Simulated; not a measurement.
The cell is AlGaAs2 (R3m) from a database structure; cell and atoms were relaxed with r2SCAN. Space group R3m (No. 160), trigonal; a = 4.013 Å, c = 19.639 Å in the conventional setting, 22.83 Å³ an atom. Al is surrounded by 4 As at 2.45–2.46 Å; Ga is surrounded by 4 As at 2.46 Å; As is surrounded by 1 Al at 2.46 Å and 3 Ga at 2.46 Å; As is surrounded by 3 Al at 2.45 Å and 1 Ga at 2.46 Å.

```yaml
crystal:
  lattice:
    - [2.00657, 1.15849, 6.54619]
    - [-2.00657, 1.15849, 6.54619]
    - [0.00000, -2.31699, 6.54619]
  atoms:
    - { symbol: Al, position: [0.99967, 0.99967, 0.99967] }
    - { symbol: Ga, position: [0.50019, 0.50019, 0.50019] }
    - { symbol: As, position: [0.12486, 0.12486, 0.12486] }
    - { symbol: As, position: [0.62528, 0.62528, 0.62528] }
```

3 runs of the program on this cell differ in the functional (and in the settings that go with it). Levels are in eV from each run's valence top; v1 is the last filled band, c1 the first empty one.

Run A, mean stress +2.3 GPa (compression positive):
```
point     v4     v3     v2     v1    c1    c2
    Γ  -1.01  -0.02   0.00   0.00  0.88  1.90
    T  -0.74  -0.74  -0.44  -0.44  1.63  2.34
   H₂  -3.51  -3.43  -1.91  -1.89  2.41  2.90
    L  -3.04  -2.86  -1.87  -1.77  2.29  2.47
   S₀  -3.71  -3.30  -2.09  -1.80  2.28  3.76
    F  -2.41  -2.40  -0.98  -0.98  1.30  1.49
```

Run B, mean stress -2.1 GPa (compression positive):
```
point     v4     v3     v2     v1    c1    c2
    Γ  -1.00  -0.02   0.00   0.00  0.68  1.75
    T  -0.73  -0.73  -0.44  -0.44  1.48  2.22
   H₂  -3.53  -3.46  -1.92  -1.88  2.32  2.81
    L  -3.07  -2.88  -1.87  -1.77  2.20  2.36
   S₀  -3.73  -3.32  -2.10  -1.80  2.18  3.67
    F  -2.41  -2.40  -0.98  -0.98  1.16  1.38
```

Run C, mean stress 0.0 GPa (compression positive):
```
point     v4     v3     v2     v1    c1    c2
    Γ  -1.05  -0.02   0.00   0.00  1.34  2.45
    T  -0.77  -0.77  -0.45  -0.45  2.03  2.84
   H₂  -3.60  -3.52  -1.98  -1.95  2.76  3.29
    L  -3.12  -2.92  -1.93  -1.83  2.65  2.83
   S₀  -3.82  -3.38  -2.15  -1.87  2.63  4.16
    F  -2.50  -2.49  -1.02  -1.01  1.66  1.82
```

Problem. Match the runs to LDA, PBE, r2SCAN.

Solution. A is PBE, B is LDA, C is r2SCAN. In order of the gap: LDA 0.68, PBE 0.88, r2SCAN 1.34 eV. The stress vanishes for r2SCAN, which relaxed the cell.

No spin polarisation and no zero-point or thermal motion.

Spin-orbit coupling is left out.

Wall time of the runs with 4 atoms in the input: LDA single point, 9.2 s; PBE band structure, 10 s; PBE relaxation, 11 s; r2SCAN single point, 23 s; r2SCAN relaxation, 30 s. They ran on 2 threads of Arm Neoverse V2. Launch command: `dft run input.yaml --threads 2 --pin off --max-ram 2211MiB --backend cpu --events-out ev --progress --plain --runs-dir out`. The times give a sense of scale, and aren't a controlled comparison. The hosts were shared with other jobs. The program was a development build.
